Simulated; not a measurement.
# Band structure of Pb

```xyz
2
Lattice="3.4716 0.0000 0.0000 -1.7358 3.0065 0.0000 0.0000 0.0000 5.9974" Properties=species:S:1:pos:R:3 pbc="T T T"
Pb    0.0000    2.0043    1.4993
Pb    1.7358    1.0022    4.4980
```

Atom numbers follow the list: Pb1, Pb2.

Structure from Materials Project entry mp-20745 (possibly hypothetical), not relaxed further.

Spin–orbit coupling is left out, though it moves levels of the heavy atoms by tenths of an eV or more.

Level of theory: DFT, r2SCAN, all-electron LAPW, scalar-relativistic.

Settings: a Γ-centred 14×14×7 k mesh, Fermi–Dirac smearing of 0.03 eV, basis error target 0.25 meV/atom, no spin polarisation.

Points in fractions of the reciprocal vectors of this cell: Γ (0, 0, 0), M (0.5, 0, 0), K (0.333, 0.333, 0), A (0, 0, 0.5), L (0.5, 0, 0.5), H (0.333, 0.333, 0.5). The path joins them by straight lines in the order Γ–M–K–Γ–A–L–H–A–L; legs that retrace an earlier one aren't tabulated. Energies are in eV from the Fermi level.

Q: Metal or insulator at this level of theory?

A: No gap opens: metallic or semimetallic.

Q: Tabulate bands 32 to 39, counted from the lowest band of the run, along the path.

A: 
```json
{"k (1/Å)": "0.00", "point": "Γ", "band 32": "-17.47", "band 33": "-12.04", "band 34": "-8.89", "band 35": "-4.28", "band 36": "6.30", "band 37": "6.30", "band 38": "6.55", "band 39": "7.90"}
{"k (1/Å)": "0.15", "point": "", "band 32": "-17.47", "band 33": "-11.95", "band 34": "-8.82", "band 35": "-4.17", "band 36": "5.18", "band 37": "5.89", "band 38": "6.56", "band 39": "7.13"}
{"k (1/Å)": "0.30", "point": "", "band 32": "-17.47", "band 33": "-11.67", "band 34": "-8.59", "band 35": "-3.85", "band 36": "3.19", "band 37": "5.10", "band 38": "5.55", "band 39": "6.49"}
{"k (1/Å)": "0.45", "point": "", "band 32": "-17.47", "band 33": "-11.20", "band 34": "-8.23", "band 35": "-3.33", "band 36": "1.15", "band 37": "3.71", "band 38": "4.28", "band 39": "6.03"}
{"k (1/Å)": "0.60", "point": "", "band 32": "-17.46", "band 33": "-10.56", "band 34": "-7.76", "band 35": "-2.64", "band 36": "-0.70", "band 37": "1.85", "band 38": "3.57", "band 39": "4.99"}
{"k (1/Å)": "0.75", "point": "", "band 32": "-17.46", "band 33": "-9.77", "band 34": "-7.29", "band 35": "-2.21", "band 36": "-1.80", "band 37": "0.15", "band 38": "3.03", "band 39": "3.71"}
{"k (1/Å)": "0.90", "point": "", "band 32": "-17.43", "band 33": "-8.91", "band 34": "-7.11", "band 35": "-3.06", "band 36": "-1.23", "band 37": "-0.92", "band 38": "2.50", "band 39": "2.69"}
{"k (1/Å)": "1.04", "point": "M", "band 32": "-17.41", "band 33": "-8.38", "band 34": "-7.26", "band 35": "-3.17", "band 36": "-1.90", "band 37": "-0.41", "band 38": "1.88", "band 39": "2.57"}
{"k (1/Å)": "1.13", "point": "", "band 32": "-17.42", "band 33": "-8.35", "band 34": "-7.25", "band 35": "-3.14", "band 36": "-1.86", "band 37": "-0.37", "band 38": "1.89", "band 39": "2.26"}
{"k (1/Å)": "1.22", "point": "", "band 32": "-17.43", "band 33": "-8.28", "band 34": "-7.22", "band 35": "-3.05", "band 36": "-1.75", "band 37": "-0.27", "band 38": "1.56", "band 39": "1.91"}
{"k (1/Å)": "1.30", "point": "", "band 32": "-17.44", "band 33": "-8.16", "band 34": "-7.17", "band 35": "-2.92", "band 36": "-1.58", "band 37": "-0.09", "band 38": "0.74", "band 39": "1.93"}
{"k (1/Å)": "1.39", "point": "", "band 32": "-17.45", "band 33": "-8.00", "band 34": "-7.12", "band 35": "-2.76", "band 36": "-1.33", "band 37": "-0.01", "band 38": "0.15", "band 39": "1.92"}
{"k (1/Å)": "1.48", "point": "", "band 32": "-17.46", "band 33": "-7.80", "band 34": "-7.10", "band 35": "-2.62", "band 36": "-1.05", "band 37": "-0.59", "band 38": "0.45", "band 39": "1.56"}
{"k (1/Å)": "1.56", "point": "", "band 32": "-17.48", "band 33": "-7.57", "band 34": "-7.16", "band 35": "-2.57", "band 36": "-0.85", "band 37": "-0.77", "band 38": "0.77", "band 39": "0.82"}
{"k (1/Å)": "1.65", "point": "K", "band 32": "-17.49", "band 33": "-7.33", "band 34": "-7.33", "band 35": "-2.58", "band 36": "-0.75", "band 37": "-0.75", "band 38": "0.41", "band 39": "1.24"}
{"k (1/Å)": "1.82", "point": "", "band 32": "-17.45", "band 33": "-8.06", "band 34": "-6.95", "band 35": "-2.30", "band 36": "-1.52", "band 37": "0.08", "band 38": "0.16", "band 39": "1.17"}
{"k (1/Å)": "1.99", "point": "", "band 32": "-17.43", "band 33": "-9.08", "band 34": "-6.97", "band 35": "-1.59", "band 36": "-1.36", "band 37": "-1.03", "band 38": "1.31", "band 39": "2.44"}
{"k (1/Å)": "2.17", "point": "", "band 32": "-17.47", "band 33": "-10.08", "band 34": "-7.44", "band 35": "-2.12", "band 36": "-0.67", "band 37": "0.07", "band 38": "2.77", "band 39": "3.92"}
{"k (1/Å)": "2.34", "point": "", "band 32": "-17.47", "band 33": "-10.93", "band 34": "-8.02", "band 35": "-3.03", "band 36": "0.91", "band 37": "1.83", "band 38": "4.39", "band 39": "5.49"}
{"k (1/Å)": "2.51", "point": "", "band 32": "-17.47", "band 33": "-11.54", "band 34": "-8.50", "band 35": "-3.71", "band 36": "2.88", "band 37": "3.79", "band 38": "5.97", "band 39": "6.43"}
{"k (1/Å)": "2.68", "point": "", "band 32": "-17.47", "band 33": "-11.92", "band 34": "-8.79", "band 35": "-4.13", "band 36": "4.97", "band 37": "5.59", "band 38": "6.56", "band 39": "7.16"}
{"k (1/Å)": "2.85", "point": "Γ", "band 32": "-17.47", "band 33": "-12.04", "band 34": "-8.89", "band 35": "-4.28", "band 36": "6.30", "band 37": "6.30", "band 38": "6.55", "band 39": "7.90"}
{"k (1/Å)": "2.93", "point": "", "band 32": "-17.47", "band 33": "-12.02", "band 34": "-8.98", "band 35": "-4.14", "band 36": "6.20", "band 37": "6.32", "band 38": "6.32", "band 39": "7.88"}
{"k (1/Å)": "3.00", "point": "", "band 32": "-17.47", "band 33": "-11.95", "band 34": "-9.22", "band 35": "-3.75", "band 36": "5.38", "band 37": "6.37", "band 38": "6.37", "band 39": "7.81"}
{"k (1/Å)": "3.08", "point": "", "band 32": "-17.48", "band 33": "-11.84", "band 34": "-9.54", "band 35": "-3.18", "band 36": "4.37", "band 37": "6.45", "band 38": "6.45", "band 39": "7.71"}
{"k (1/Å)": "3.15", "point": "", "band 32": "-17.49", "band 33": "-11.68", "band 34": "-9.91", "band 35": "-2.47", "band 36": "3.30", "band 37": "6.57", "band 38": "6.57", "band 39": "7.57"}
{"k (1/Å)": "3.23", "point": "", "band 32": "-17.50", "band 33": "-11.47", "band 34": "-10.27", "band 35": "-1.66", "band 36": "2.23", "band 37": "6.71", "band 38": "6.71", "band 39": "7.41"}
{"k (1/Å)": "3.30", "point": "", "band 32": "-17.51", "band 33": "-11.23", "band 34": "-10.62", "band 35": "-0.77", "band 36": "1.19", "band 37": "6.88", "band 38": "6.88", "band 39": "7.23"}
{"k (1/Å)": "3.38", "point": "A", "band 32": "-17.52", "band 33": "-10.94", "band 34": "-10.94", "band 35": "0.18", "band 36": "0.18", "band 37": "7.05", "band 38": "7.05", "band 39": "7.05"}
{"k (1/Å)": "3.53", "point": "", "band 32": "-17.52", "band 33": "-10.85", "band 34": "-10.85", "band 35": "0.25", "band 36": "0.25", "band 37": "6.07", "band 38": "6.07", "band 39": "6.78"}
{"k (1/Å)": "3.68", "point": "", "band 32": "-17.52", "band 33": "-10.58", "band 34": "-10.58", "band 35": "0.43", "band 36": "0.43", "band 37": "4.25", "band 38": "4.25", "band 39": "6.15"}
{"k (1/Å)": "3.83", "point": "", "band 32": "-17.53", "band 33": "-10.13", "band 34": "-10.13", "band 35": "0.50", "band 36": "0.50", "band 37": "2.58", "band 38": "2.58", "band 39": "5.42"}
{"k (1/Å)": "3.98", "point": "", "band 32": "-17.51", "band 33": "-9.52", "band 34": "-9.52", "band 35": "-0.40", "band 36": "-0.40", "band 37": "2.10", "band 38": "2.10", "band 39": "4.75"}
{"k (1/Å)": "4.13", "point": "", "band 32": "-17.47", "band 33": "-8.78", "band 34": "-8.78", "band 35": "-1.89", "band 36": "-1.89", "band 37": "2.51", "band 38": "2.51", "band 39": "4.23"}
{"k (1/Å)": "4.27", "point": "", "band 32": "-17.43", "band 33": "-8.05", "band 34": "-8.05", "band 35": "-3.15", "band 36": "-3.15", "band 37": "3.00", "band 38": "3.00", "band 39": "3.90"}
{"k (1/Å)": "4.42", "point": "L", "band 32": "-17.42", "band 33": "-7.70", "band 34": "-7.70", "band 35": "-3.69", "band 36": "-3.69", "band 37": "3.22", "band 38": "3.22", "band 39": "3.79"}
{"k (1/Å)": "4.51", "point": "", "band 32": "-17.42", "band 33": "-7.68", "band 34": "-7.68", "band 35": "-3.65", "band 36": "-3.65", "band 37": "2.91", "band 38": "2.91", "band 39": "3.80"}
{"k (1/Å)": "4.60", "point": "", "band 32": "-17.44", "band 33": "-7.62", "band 34": "-7.62", "band 35": "-3.54", "band 36": "-3.54", "band 37": "2.18", "band 38": "2.18", "band 39": "3.87"}
{"k (1/Å)": "4.68", "point": "", "band 32": "-17.45", "band 33": "-7.53", "band 34": "-7.53", "band 35": "-3.36", "band 36": "-3.36", "band 37": "1.28", "band 38": "1.28", "band 39": "3.99"}
{"k (1/Å)": "4.77", "point": "", "band 32": "-17.45", "band 33": "-7.42", "band 34": "-7.42", "band 35": "-3.12", "band 36": "-3.12", "band 37": "0.37", "band 38": "0.37", "band 39": "4.14"}
{"k (1/Å)": "4.85", "point": "", "band 32": "-17.46", "band 33": "-7.30", "band 34": "-7.30", "band 35": "-2.82", "band 36": "-2.82", "band 37": "-0.46", "band 38": "-0.46", "band 39": "4.31"}
{"k (1/Å)": "4.94", "point": "", "band 32": "-17.46", "band 33": "-7.20", "band 34": "-7.20", "band 35": "-2.51", "band 36": "-2.51", "band 37": "-1.14", "band 38": "-1.14", "band 39": "4.45"}
{"k (1/Å)": "5.03", "point": "H", "band 32": "-17.46", "band 33": "-7.15", "band 34": "-7.15", "band 35": "-2.34", "band 36": "-2.34", "band 37": "-1.44", "band 38": "-1.44", "band 39": "4.51"}
{"k (1/Å)": "5.20", "point": "", "band 32": "-17.45", "band 33": "-7.42", "band 34": "-7.42", "band 35": "-2.46", "band 36": "-2.46", "band 37": "-0.70", "band 38": "-0.70", "band 39": "4.21"}
{"k (1/Å)": "5.37", "point": "", "band 32": "-17.43", "band 33": "-8.17", "band 34": "-8.17", "band 35": "-1.86", "band 36": "-1.86", "band 37": "0.51", "band 38": "0.51", "band 39": "3.53"}
{"k (1/Å)": "5.54", "point": "", "band 32": "-17.46", "band 33": "-9.07", "band 34": "-9.07", "band 35": "-0.67", "band 36": "-0.67", "band 37": "1.72", "band 38": "1.72", "band 39": "3.05"}
{"k (1/Å)": "5.72", "point": "", "band 32": "-17.50", "band 33": "-9.87", "band 34": "-9.87", "band 35": "0.43", "band 36": "0.43", "band 37": "2.35", "band 38": "2.35", "band 39": "3.93"}
{"k (1/Å)": "5.89", "point": "", "band 32": "-17.52", "band 33": "-10.46", "band 34": "-10.46", "band 35": "0.49", "band 36": "0.49", "band 37": "3.86", "band 38": "3.86", "band 39": "5.42"}
{"k (1/Å)": "6.06", "point": "", "band 32": "-17.52", "band 33": "-10.82", "band 34": "-10.82", "band 35": "0.28", "band 36": "0.28", "band 37": "5.84", "band 38": "5.84", "band 39": "6.64"}
{"k (1/Å)": "6.23", "point": "A", "band 32": "-17.52", "band 33": "-10.94", "band 34": "-10.94", "band 35": "0.18", "band 36": "0.18", "band 37": "7.05", "band 38": "7.05", "band 39": "7.05"}
```

Cost: the run behind this (2 atoms in its input) took 63 s on one thread of Arm Neoverse V2. Command: `dft run input.yaml --threads 1 --pin off --max-ram 2048MiB --backend cpu --events-out ev --progress --plain --runs-dir out`. The host was shared with other jobs. The program was a development build.
